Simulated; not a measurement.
**BaO: a tetragonal deformation path**

One table from this session's results is given with a row withheld; the runs are named, their logs left out.

Method: DFT LDA, scalar-relativistic, plane waves, PAW.

**The system as given**

The structure is tetragonal, space group P4/nmm (No. 129). Conventional cell: a = 4.759 Å, b = 4.759 Å, c = 3.951 Å, α = 90.00°, β = 90.00°, γ = 90.00°. Ba (site symmetry 4mm) is surrounded by 4 O at 2.61 Å. O (site symmetry -4m2) has 4 Ba at 2.61 Å as nearest neighbours.

Structure file:

```
CELL_PARAMETERS angstrom
4.75922 0.00000 0.00000
0.00000 4.75922 0.00000
0.00000 0.00000 3.95136
ATOMIC_POSITIONS crystal
Ba 0.00000 0.50000 0.27246
Ba 0.50000 0.00000 0.72754
O 0.50000 0.50000 0.00000
O 0.00000 0.00000 0.00000
```

The structure comes from the Materials Project (structure only).

The first run:

input.yaml

```yaml
crystal:
  lattice:
    - [4.759217, 0.0, 0.0]
    - [0.0, 4.759217, 0.0]
    - [0.0, 0.0, 3.951357]
  atoms:
    - { symbol: Ba, position: [0.0, 0.5, 0.27246] }
    - { symbol: Ba, position: [0.5, 0.0, 0.72754] }
    - { symbol: O, position: [0.5, 0.5, 0.0] }
    - { symbol: O, position: [0.0, 0.0, 0.0] }
basis:
  ecutwfc: 420
kpoints:
  mp_grid: { grid: [4, 4, 4] }
hamiltonian:
  xc: lda
scf:
  occupations: { method: gaussian, width: 0.1 }
output:
  forces: true
  stress: true
  eigenvalues: true
```

Among the steps run: Probe: one point at the start; Zero of the scan; Point ρ = 0.850; Point ρ = 1.200; Point ρ = 0.920; Point ρ = 1.100; Point ρ = 0.960; ρ = 1.050; At ρ = 0.800; At ρ = 1.300.

One of the session's tables, all rows but one given; the rest of the session is left out.

```
    ρ  ΔE (meV/atom)  pressure (GPa)  gap on the mesh (eV)
0.800          235.5           -10.3                  2.22
0.850          130.2            -9.5                  2.43
0.920              ?               ?                     ?
0.960           14.9            -7.7                  2.62
1.000            0.0            -7.1                  2.63
1.050           -4.7            -6.4                  2.60
1.100            2.7            -5.8                  2.54
1.200           43.6            -4.9                  2.36
1.300          108.4            -4.5                  2.11
```

**Question.** Estimate the row for ρ = 0.920.

Worked estimate for «ΔE (meV/atom)». A straight line through the neighbours (0.850, 130.2) and (0.960, 14.9) gives 130.2 + (14.9 − 130.2) × (0.920 − 0.850) / (0.960 − 0.850) = 56.8; a parabola fitted to 4 rows on both sides gives 39.7.

**Answer.** ΔE (meV/atom): 42.3; pressure (GPa): -8.4; gap on the mesh (eV): 2.59. In «ΔE (meV/atom)» the line misses by +14.5 and the parabola by -2.6.

Cost: 10 of the runs behind this (LDA single point; inputs of 4 atoms) needed 1.1 to 2.2 s of wall time each (median 2.1 s), on one thread (processor not recorded). The program was a development build.
